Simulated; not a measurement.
The cell is MgZnO2 (P3m1) from a database of computed structures; cell and atoms were relaxed with r2SCAN. It is trigonal, P3m1 (No. 156); conventional cell a = 3.261 Å, c = 5.129 Å, 11.81 Å³ an atom. Mg has 4 O at 1.96–1.98 Å; Zn has 4 O at 1.98 Å; O has 3 Zn at 1.98 Å and 1 Mg at 1.98 Å; O has 3 Mg at 1.96 Å and 1 Zn at 1.98 Å.

```
Mg Zn O
1.0
     3.26070    0.00000    0.00000
    -1.63035    2.82385    0.00000
     0.00000    0.00000    5.12914
Mg Zn O
1 1 2
Direct
  0.33333 0.66667 0.49679
  0.66667 0.33333 0.00291
  0.33333 0.66667 0.88351
  0.66667 0.33333 0.38878
```

3 runs of a PAW code on this cell differ in the functional (and in the settings that go with it). Levels are in eV from each run's valence top; v1 is the last filled band, c1 the first empty one.

Run A, mean stress +4.9 GPa (compression positive):
```tsv
point	v2	v1	c1	c2
Γ	0.00	0.00	1.82	6.86
M	-1.29	-0.80	6.61	7.29
K	-1.64	-1.61	7.80	8.07
A	-0.05	-0.05	3.95	5.08
L	-1.07	-0.79	6.18	6.59
H	-1.20	-0.80	7.87	8.31
```

Run B, mean stress +0.7 GPa (compression positive):
```tsv
point	v2	v1	c1	c2
Γ	0.00	0.00	4.24	9.52
M	-1.38	-0.84	9.32	9.90
K	-1.82	-1.77	10.25	10.75
A	-0.07	-0.07	6.51	7.56
L	-1.16	-0.86	8.74	9.10
H	-1.26	-0.81	10.42	10.92
```

Run C, mean stress +0.4 GPa (compression positive):
```tsv
point	v2	v1	c1	c2
Γ	0.00	0.00	4.41	9.70
M	-1.39	-0.85	9.51	10.07
K	-1.83	-1.77	10.42	10.92
A	-0.07	-0.07	6.69	7.73
L	-1.17	-0.86	8.91	9.27
H	-1.26	-0.81	10.59	11.10
```

Question: Match the runs to PBE, DDH-PBE0, PBE0.

Answer: A is PBE, B is PBE0, C is DDH-PBE0. In order of the gap: PBE 1.82, PBE0 4.24, DDH-PBE0 4.41 eV.

Calculated for a static, non-magnetic cell.

The stress of a hybrid is loosely converged in these runs.

The meshes of the hybrids are coarse, so their gaps aren't converged to the digits shown.

Time and hardware: 6 timed runs behind this (inputs of 4 atoms) needed 7.2 s to 1.7 min of wall time each (median 41 s), on 2 threads of Arm Neoverse V2. Of these: PBE band structure, 7.2 s; PBE relaxation, 13 s; r2SCAN relaxation, 32 s; PBE0 single point, 50 s. Launch command: `dft run input.yaml --threads 2 --pin off --max-ram 2211MiB --backend cpu --events-out ev --progress --plain --runs-dir out`. The times give a sense of scale, and aren't a controlled comparison. The hosts were shared, and the program was a development build.
